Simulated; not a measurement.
All numbers below come from an electronic-structure code, DFT PBE, scalar-relativistic, plane waves, PAW. All cells share a 420 eV cutoff and Γ-centred k meshes spaced at most about 0.3 Å⁻¹ (about 0.25 or finer for metals, 2π included). No spin polarisation.

These are static total energies at zero pressure.

Two relaxed structures of Rb3Sb:

A.

```xyz
8
Lattice="4.2916 2.4777 9.0187 -4.2916 2.4777 9.0187 0.0000 -4.9555 9.0187" Properties=species:S:1:pos:R:3 pbc="T T T"
Rb   -1.3256   -2.4777   11.2734
Rb    2.8086    0.0909   11.2734
Rb   -1.4830    2.3869   11.2734
Rb    1.3256    2.4777   15.7827
Rb   -2.8086   -0.0909   15.7827
Rb    1.4830   -2.3869   15.7827
Sb    0.0000    0.0000   13.5281
Sb    0.0000    0.0000    0.0000
```

B.

```xyz
4
Lattice="0.0000 4.4819 4.4819 4.4819 0.0000 4.4819 4.4819 4.4819 0.0000" Properties=species:S:1:pos:R:3 pbc="T T T"
Rb    0.0000    0.0000    0.0000
Rb    6.7228    6.7228    6.7228
Rb    2.2409    2.2409    2.2409
Sb    4.4819    4.4819    4.4819
```

Question: Which form is favoured at zero pressure, and by what margin per atom?

Answer: B is lower, by 83 meV/atom. A has the anti-AlF3 type, space group R-3c (No. 167), 71.9 Å³/atom and no gap on its mesh; B has the BiF3 (D0_3) type, space group Fm-3m (No. 225), 45.0 Å³/atom and a gap of 0.42 eV. Counting Rb atoms around Sb (those within 1.25 times the shortest such distance or 1.15 times the sum of covalent radii; a plus sign parts nearer from farther groups), A has Sb 6 and B has Sb 8+6. The denser one is the lower, and pressure would at first widen the difference. Origin: A, invented; B, reached from a Materials Project cell, among other starts. The lowest form computed isn't among them: it has the Na3As type, space group P6_3/mmc (No. 194), 50.8 Å³/atom, is reached from a Materials Project cell and lies 33 meV/atom below the best shown.

Spin–orbit coupling, which can matter for Sb, is left out. Kohn–Sham gaps at this level usually fall short of measured ones. The missing spin–orbit coupling can work the other way here. The zero gap of R-3c may come from the functional, which often closes small gaps. Cells relaxed within their symmetry can be saddle points. Some types were kept out of the candidates beforehand, so the set may lack a known form.
